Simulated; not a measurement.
# Field gradients of Li2GeF6 from run to run

Cell of run 1: a COD entry, atoms as given.

Space group P321 (No. 150); a = 8.4100, c = 4.6200 Å, γ = 120.00°.

| site | Wyckoff | site symmetry | x | y | z |
| --- | --- | --- | --- | --- | --- |
| Li1 | 3f | .2. | 0.6700 | 0.6700 | 0.5000 |
| Li4 | 3e | .2. | 0.3400 | 0.3400 | 0.0000 |
| Ge7 | 1a | 32. | 0.0000 | 0.0000 | 0.0000 |
| Ge8 | 2d | 3.. | 0.3333 | 0.6667 | 0.5100 |
| F10 | 6g | 1 | 0.1000 | 0.9000 | 0.7800 |
| F16 | 6g | 1 | 0.2300 | 0.7700 | 0.2900 |
| F22 | 6g | 1 | 0.4400 | 0.5700 | 0.7300 |

One atom of each set is listed.

Relaxed positions (PBE, cell held):

Li1 (0.7026, 0.7026, 0.5000)
Li4 (0.3673, 0.3673, 0.0000)
Ge7 (0.0000, 0.0000, 0.0000)
Ge8 (0.3333, 0.6667, 0.5112)
F10 (0.0968, 0.8900, 0.7783)
F16 (0.2231, 0.7634, 0.2883)
F22 (0.4513, 0.5787, 0.7351)

All runs are DFT with the program (plane waves and PAW, scalar-relativistic unless spin–orbit coupling is named, Γ-centred meshes, Fermi–Dirac smearing where given) in this cell.

Run 1: PBE, atoms as given; 420 eV, 3×3×5 k-points, smearing 0.02 eV.
Run 2: PBE, atoms relaxed; 420 eV, 3×3×5 k-points, smearing 0.02 eV.
Run 3: r2SCAN, at the relaxed atoms; 500 eV, 3×3×5 k-points, smearing 0.02 eV.
Run 4: PBE, gradients read without the response of the cores, at the relaxed atoms; 420 eV, 3×3×5 k-points, smearing 0.02 eV.

```tsv
run	Ge7 V_zz (η)	F10 V_zz (η)	F16 V_zz (η)	F22 V_zz (η)
1	0.36 (0.00)	12.63 (0.33)	13.34 (0.31)	13.33 (0.29)
2	?	?	?	?
3	0.79 (0.00)	13.51 (0.27)	13.72 (0.28)	13.88 (0.26)
4	0.76 (0.00)	13.81 (0.28)	14.01 (0.29)	14.18 (0.27)
```

V_zz in 10²¹ V/m²; 4 of the 7 sets of like atoms are followed.

Task: Estimate the row of run 2.

Result: Ge7: 0.78 (0.00); F10: 13.50 (0.28); F16: 13.70 (0.29); F22: 13.87 (0.27). It lies nearest to run 3, from whose tensors on these sites it differs by 0.08 at most (largest principal value of the difference, on F10). Taken one at a time, the positions of the atoms (as given or relaxed) move the tensors on these sites by up to 1.39 (largest principal value of the change, on F10), the response of the cores by 0.31 (F22), the functional (r2SCAN with its higher cutoff) by 0.08 (F10).

In runs 1, 3 the atoms aren't at the calculated equilibrium (largest force 1.3, 0.52 eV/Å). The cell isn't the equilibrium one in run 1 (calculated pressure 7 GPa), and the entry's cell may itself be off.

Time and hardware: 4 timed runs behind this (inputs of 27 atoms) took 66 s to 5.2 min of wall time each, on one thread of Arm Neoverse V1. Launch command: `dft run input.yaml --threads 1 --pin off --max-ram 3072MiB --backend cpu --events-out ev --progress --plain --runs-dir out`. The hosts were shared with other jobs. The program was a development build.
